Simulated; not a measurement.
Runs of the program on TiSi. The structure is orthorhombic, space group Amm2 (No. 38). Conventional cell: a = 3.799 Å, b = 3.613 Å, c = 4.279 Å, α = 90.00°, β = 90.00°, γ = 90.00°. Around Ti (site symmetry mm2) lie 8 Si at 2.62 to 2.90 Å and 4 Ti at 2.80 Å. Si (site symmetry mm2) has 8 Ti at 2.62 to 2.90 Å and 4 Si at 2.80 Å as nearest neighbours. The cell comes from a database or a generator and needn't be the stable form of this composition.

```tsv
task	level	cutoff (eV)	pressure (GPa)	V0 of scaled cells (Å³/atom)	B0 (GPa)	largest force (eV/Å)
equation of state	r2SCAN	-	-	14.48	(a)	-
band structure	PBEsol	237	-4.5	-	-	(b)
equation of state	PBEsol	-	-	14.22	147	-
band structure	LDA	237	-8.0	-	-	(c)
```

Alike in all rows: potentials or basis all-electron LAPW, scalar-relativistic; no spin polarisation; cell as given; k mesh 7 × 10 × 10; smearing fermi-dirac 0.05 eV; basis error allowed 0.001 eV/atom.

**Question.** Estimate the missing entries.

**Answer.** (a) 143; (b) 0.04; (c) 0.03.

Caveats: the cell was scaled at fixed shape and fractional positions, which overstates the stiffness of a crystal with free parameters, most of all of layers and chains (some runs).

Wall-clock times with 2 atoms in the input: LDA band structure, 46 s; PBEsol band structure, 48 s; PBEsol equation of state, 12 min; r2SCAN equation of state, 15 min. They ran on one thread of Arm Neoverse N1 or Intel Xeon at 2.5 GHz (Skylake/Cascade Lake). The times give a sense of scale, and aren't a controlled comparison. The hosts were shared, and the program was a development build.
